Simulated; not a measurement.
# SrAlSi: properties at the relaxed cell

An exercise on one series of results from a longer session: the logs are not shown, and one member is left open.

Program: an electronic-structure code. Level of theory: DFT PBE, scalar-relativistic, plane waves, PAW. These are calculated values, not measurements.

1 further run of the same task is left out (set aside as unsound or not needed).

## The structure to begin with

The structure is hexagonal, space group P-6m2 (No. 187). Conventional cell: a = 4.269 Å, b = 4.269 Å, c = 4.741 Å, α = 90.00°, β = 90.00°, γ = 120.00°. Sr (site symmetry -6m2) is surrounded by 6 Al at 3.42 Å and 6 Si at 3.42 Å. Around Al (site symmetry -6m2) lie 3 Si at 2.46 Å. Si (site symmetry -6m2) is surrounded by 3 Al at 2.46 Å and 6 Sr at 3.42 Å.

As a file:

```
CELL_PARAMETERS angstrom
4.26892 0.00000 0.00000
-2.13446 3.69699 0.00000
0.00000 0.00000 4.74055
ATOMIC_POSITIONS crystal
Sr 0.00000 0.00000 0.00000
Al 0.66667 0.33333 0.50000
Si 0.33333 0.66667 0.50000
```

It goes back to an entry of the Materials Project, which need not be the stable form.

It is the result of an earlier relaxation at this level (volume 24.94 Å³/atom; gap on the mesh: none (metal)).

Set-up of the first run:

Input file input.yaml:

```yaml
crystal:
  lattice:
    - [4.2689157987, 0.0, 0.0]
    - [-2.1344578994, 3.6969895283, 0.0]
    - [0.0, 0.0, 4.7405513219]
  atoms:
    - { symbol: Sr, position: [0.0, 0.0, 0.0] }
    - { symbol: Al, position: [0.6666666667, 0.3333333333, 0.5] }
    - { symbol: Si, position: [0.3333333333, 0.6666666667, 0.5] }
basis:
  ecutwfc: 420
kpoints:
  mp_grid: { grid: [12, 12, 10] }
hamiltonian:
  xc: pbesol
scf:
  occupations: { method: gaussian, width: 0.1 }
output:
  forces: true
  stress: true
  eigenvalues: true
relax:
  adjacent_minimum: "off"
  f_tol: 0.005
  max_steps: 50
  cell: { stress_tol: 0.05 }
```

On the command line:

```
dft run input.yaml --threads 1 --pin off --max-ram 2560MiB --backend cpu --events-out ev --progress --plain --runs-dir out
```

Steps of the session up to this table: Relaxing with PBEsol; The cell under PBE+D3(BJ); Relaxing with LDA.

One of the session's tables, all rows but one given; the rest of the session is left out.

It belongs to the step «Relaxed cells side by side». 

```
functional  a (Å)  b (Å)  c (Å)  volume (Å³/atom)
       PBE  4.269  4.269  4.741             24.94
    PBEsol      ?      ?      ?                 ?
PBE+D3(BJ)  4.233  4.233  4.635             23.98
       LDA  4.207  4.207  4.572             23.36
```

Estimate the missing values for PBEsol.

As computed: a (Å): 4.242; b (Å): 4.242; c (Å): 4.636; volume (Å³/atom): 24.09. In the column «a (Å)» it lies between PBE+D3(BJ) (4.233) and PBE (4.269).

Wall-clock times with 3 atoms in the input, where recorded: LDA cell relaxation, 51 s; PBEsol cell relaxation, 54 s; PBE+D3(BJ) cell relaxation, 54 s; PBE cell relaxation, 56 s. They ran on one thread of Arm Neoverse V1. This isn't a like-for-like benchmark. The hosts were shared, so the times are rough. The program was a development build.
